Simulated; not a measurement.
# Structure relaxation of HfS3

Method: DFT r2SCAN, scalar-relativistic, plane waves, PAW.

The start is a database structure of HfS3, space group P2_1/m (No. 11).

Input of the last, converged step (default PAW datasets):

```yaml
crystal:
  lattice:
    - [5.1340115123, 0.0, 0.0]
    - [0.0, 3.59888445, 0.0]
    - [-1.205881944, 0.0, 9.0894540011]
  atoms:
    - { symbol: Hf, position: [0.28558485, 0.75, 0.65135954] }
    - { symbol: Hf, position: [0.71441515, 0.25, 0.34864046] }
    - { symbol: S, position: [0.87572904, 0.75, 0.17818478] }
    - { symbol: S, position: [0.12427096, 0.25, 0.82181522] }
    - { symbol: S, position: [0.23770236, 0.25, 0.44809899] }
    - { symbol: S, position: [0.76229764, 0.75, 0.55190101] }
    - { symbol: S, position: [0.52715722, 0.25, 0.82195145] }
    - { symbol: S, position: [0.47284278, 0.75, 0.17804855] }
basis:
  ecutwfc: 500
kpoints:
  mp_grid: { grid: [6, 8, 4] }
hamiltonian:
  xc: r2scan
scf:
  occupations: { method: gaussian, width: 0.02 }
output:
  forces: true
  stress: true
  eigenvalues: true
relax:
  adjacent_minimum: "off"
  f_tol: 0.01
  max_steps: 80
  cell: { stress_tol: 0.05 }
```

Launched as:

```bash
dft run input.yaml --threads 1 --pin off --max-ram 3072MiB --backend cpu --events-out ev --progress --plain --runs-dir out
```

It took 6.5 min on 1 thread of Arm Neoverse V1, on a shared host, peak memory 1.1 GiB.

End of the output:

```
SCF converged after 6 iterations
Free energy (F): -36911.993166 eV
Harris-Foulkes:  -36911.993166 eV  (|F-HF|=2.91e-11)
Internal energy: -36911.993166 eV  (E = F + TS)
E sigma→0 (E₀):  -36911.993166 eV
Fermi energy:    9.089354 eV
--- Per-component energies (eV) ---
  E_band       = -472.410709
  E_kinetic    = 1483.193073
  E_local      = -18292.157372  (includes V_loc(G=0)·N_el)
  E_nonlocal   = -2326.793093
  E_hartree    = 8470.425994
  E_xc         = -1117.077063
  E_vxc        = -1153.034863  (∫ρ·V_xc dr)
  E_paw        = -17557.642992  (= ΣΔE_a)
  E_vpaw       = 2820.380636  (= ΣTr[D̂ρ^β])
  E_aug_tail   = 0.000004  (compensation charges beyond the density's cutoff)
  E_vtau       = 55.148741  (kinetic-family band-sum trace: ∫τ·v_τ [+ j·A + Jᵃ·Aᵃ] dr)
  E_ewald      = -7571.926161
  E_core_change = -0.015557  (= ΣΔE_core)
  E_smearing   =  0.000000  (= −TS)
  E_closure    =  0.000000  (closes the sum)
  Σ components = -36911.993166   (vs F -36911.993166, Δ=0.00e0)
--- Forces (eV/Å), atoms counted from 1 ---
  atom   1  Hf    -0.00128188     0.00000000    -0.00193986
  atom   2  Hf     0.00128188     0.00000000     0.00193986
  atom   3  S     -0.00142662     0.00000000    -0.00041145
  atom   4  S      0.00142662     0.00000000     0.00041145
  atom   5  S      0.00017602     0.00000000    -0.00389446
  atom   6  S     -0.00017602     0.00000000     0.00389446
  atom   7  S     -0.00112795     0.00000000     0.00143068
  atom   8  S      0.00112795     0.00000000    -0.00143068
  max |Σ_I F_I| component: 2.17e-19 eV/Å
--- Stress (GPa, compression-positive) ---
       -0.025986       0.000000       0.001309
        0.000000       0.023778       0.000000
        0.001309       0.000000      -0.001639
  P = ⅓ Tr σ = -0.0013 GPa (-0.013 kbar)
--- Relaxed structure (4 steps of the walk, 4 accepted, 1 SCFs on fresh bases) ---
  F+E_penalty+E_count = -36911.99316630 eV   max|allowed force component| = 3.894e-3 eV/Å   (the final SCF, on the basis selected at the relaxed cell)
  cell:  # Å, volume = 169.7701 Å³
    - [5.142539, 0.000000, 0.003373]
    - [0.000000, 3.608718, 0.000000]
    - [-1.201912, 0.000000, 9.147307]
  atoms:
    - { symbol: Hf, position: [0.285035, 0.75, 0.650789] }
    - { symbol: Hf, position: [0.714965, 0.250000, 0.349211] }
    - { symbol: S, position: [0.877043, 0.75, 0.179214] }
    - { symbol: S, position: [0.122957, 0.250000, 0.820786] }
    - { symbol: S, position: [0.237960, 0.250000, 0.448364] }
    - { symbol: S, position: [0.762040, 0.75, 0.551636] }
    - { symbol: S, position: [0.526864, 0.250000, 0.820555] }
    - { symbol: S, position: [0.473136, 0.75, 0.179445] }
```

Absolute energies hang on the potentials; compare differences alone.

The result has space group P2_1/m (No. 11). Around Hf lie 8 S at 2.59–2.73 Å; S on Wyckoff site e (2 atoms of the primitive cell) has 1 S at 2.08 Å; S on Wyckoff site e (2 atoms of the primitive cell) has 4 Hf at 2.59–2.73 Å; S on Wyckoff site e (2 atoms of the primitive cell) has 1 S at 2.08 Å.

Against the elements it lies at -1.372 eV/atom. Energies over the elements count from the elements' standard structures at the same level, with no empirical corrections.

Weakly bound directions are ill-defined at this level, which has no dispersion term. Spin–orbit coupling is left out.

A structure relaxed within its symmetry needn't be a true minimum.